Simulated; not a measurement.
Calculated ⁹¹Zr nuclear quadrupole resonance for ZrO2

Cell: a Materials Project structure (computed, not necessarily an observed phase).

```
Zr O
1.0
     7.66609    0.00000    0.00000
     0.00000    3.44779    0.00000
     0.00000    0.00000    5.42584
Zr O
4 8
Direct
  0.83043 0.25000 0.14395
  0.33043 0.25000 0.35605
  0.66957 0.75000 0.64395
  0.16957 0.75000 0.85605
  0.10998 0.25000 0.10845
  0.35664 0.75000 0.13095
  0.85664 0.75000 0.36905
  0.60998 0.25000 0.39155
  0.39002 0.75000 0.60845
  0.14336 0.25000 0.63095
  0.64336 0.25000 0.86905
  0.89002 0.75000 0.89155
```

Atom numbers follow the list; atoms alike are taken as one site, whose name carries the number of the first.

All values are calculated (DFT, PBE, plane waves and PAW, scalar-relativistic, 420 eV cutoff, Γ-centred 3×6×4 k-points, Fermi–Dirac smearing 0.02 eV), not measured.

⁹¹Zr: I = 5/2, Q = -176.0 mb (year-2017 value). Static lattice, zero field.

Task: The simulated lines lie at 0.906, 1.78 MHz. What are |C_Q|, η and |V_zz| at Zr?

Result: For I = 5/2 and η = 0 the lines are 3|C_Q|/20 and twice that; η pulls their ratio below 2. Here |C_Q| = 5.94 MHz, η = 0.13 and |V_zz| = 1.40 × 10²¹ V/m². The calculation gives V_zz negative; the lines don't show the sign. The site has 7 O at 2.07–2.25 Å.

Without spin–orbit coupling (the program notes it for Zr) the gradients can shift by some per cent, and by up to a factor of two, as the program warns.

Timing: the run behind this (12 atoms in its input) took 15 s (wall time) on one thread of Intel Xeon Platinum 8488C (Sapphire Rapids), with a peak memory of 0.53 GiB. Command: `dft run input.yaml --threads 1 --pin off --max-ram 2560MiB --backend cpu --events-out ev --progress --plain --runs-dir out`. The host was shared with other jobs. The program was a development build.
